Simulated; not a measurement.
## HfO2: energy along a strain

HfO2, Fm-3m, a = 5.098 Å. This isn't the usual stable structure of the compound. The program: PBE, PAW, 420 eV, Γ-centred 8×8×8 mesh on 3 atoms, Gaussian smearing 0.05 eV; no spin polarisation. Cell vectors (Å): 0.000 2.549 2.549; 2.549 0.000 2.549; 2.549 2.549 0.000. The cell is strained by x per cent times the pattern (0 0 0 1 0 0) in the order xx yy zz yz xz xy (engineering shears), with fractional coordinates held. y is the free energy over the start, V0 = 11.039 Å³/atom. Symmetry makes y even in x.

```
x (%) y (meV/atom)
-4.00          4.86
-2.00          1.22
 0.00          0.00
 0.50          0.04
 1.00          0.30
 1.50             ?
 2.50          1.90
 3.00          2.73
 3.50          3.71
```

Task: Fit y = c2 x² + c4 x⁴ to the other rows, get the stiffness along the pattern, and predict the missing energy.

Result: Least squares on the rows shown. y = 0.3032 x² + 1.803×10⁻⁵ x⁴. The clamped-ion stiffness p·C·p = 2 × 3.032 eV × 160.2 / 11.039 Å³ = 88 GPa, which is C44 in these axes. At x = 1.50 the fit asked for gives 0.68 meV/atom. The run gave 0.67 meV/atom, so the fit is 0.01 meV/atom too high, within the rms miss on the fitted rows (0.01 meV/atom).

Spin–orbit coupling is left out, which can shift energies with elements as heavy as these.

Cost: 9 runs of about 0.53 core-minutes in all, on Intel Xeon Platinum 8259CL (Skylake/Cascade Lake) (shared hosts).